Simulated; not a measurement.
# GeS (Cmcm), stationary points along a deformation path

Level of theory: DFT PBEsol, scalar-relativistic, plane waves, PAW. Settings: plane waves to 420 eV, k-mesh 10×10×10 (Γ-centred), Gaussian smearing 0.05 eV. No spin polarisation. Energies are free energies at this smearing, counted from the undisturbed cell; pressure is positive in compression.

The undisturbed cell (as given, not relaxed at this level; it stands at -1.8 GPa; this form isn't the usual structure):

```
Ge S
1.0
     1.93412   -5.52900    0.00000
     1.93412    5.52900    0.00000
     0.00000    0.00000    3.86175
Ge S
2 2
Direct
  0.86170 0.13830 0.25000
  0.13830 0.86170 0.75000
  0.64910 0.35090 0.25000
  0.35090 0.64910 0.75000
```

The cell holds layers and no dispersion correction was added, so their binding is poorly described.

At fixed volume and fractional coordinates, lengths along (0.000, 0.000, 1.000) are scaled against those across it; ρ is that ratio over its starting value. V = 20.648 Å³/atom. Δσ is the stress along the axis less the mean stress across it (compression positive).

```
    ρ  ΔE (meV/atom)  Δσ (GPa) space group
0.850           75.9     11.10         Cmcm
0.920           18.8      5.73         Cmcm
1.000            0.0     -0.69         Cmcm
1.100           36.4     -8.10         Cmcm
1.200          119.8    -14.02         Cmcm
```

Q: How does the stress give the slope of the energy, and where is the energy stationary?

A: Along the path d ln(length) is 2/3 d ln ρ on the axis and −1/3 d ln ρ across it, so dE/d ln ρ = −(2/3) V Δσ: the energy falls with ρ where Δσ is positive. Δσ vanishes or changes sign between ρ = 0.920 and 1.000, a minimum (near 0.99 by linear interpolation). Pairs of stationary points between two samples would go unseen, and could change a minimum read from distant neighbours into a maximum.

Q: Integrate that slope from ρ = 1 to 0.850 by the trapezoid rule.

A: With V/N in Å³ and 1 eV/Å³ = 160.2 GPa the slopes at ρ = 1.000, 0.920, 0.850 are 59, -493, -954 meV/atom per unit of ln ρ. The steps add 18.1 + 57.2 = 75.3 meV/atom, against 75.9 from the energies; the trapezoid rule misses the curvature of the slope within each step.

Forces appear on the atoms along this scan, and letting them relax would lower the energy and soften the response. The gap closes along the scan, which can put kinks into the curve.

Timing: 5 of the runs behind this (PBEsol single point; inputs of 4 atoms) took 10 to 13 s of wall time each (median 10 s), on one thread (processor not recorded). The program was a development build.
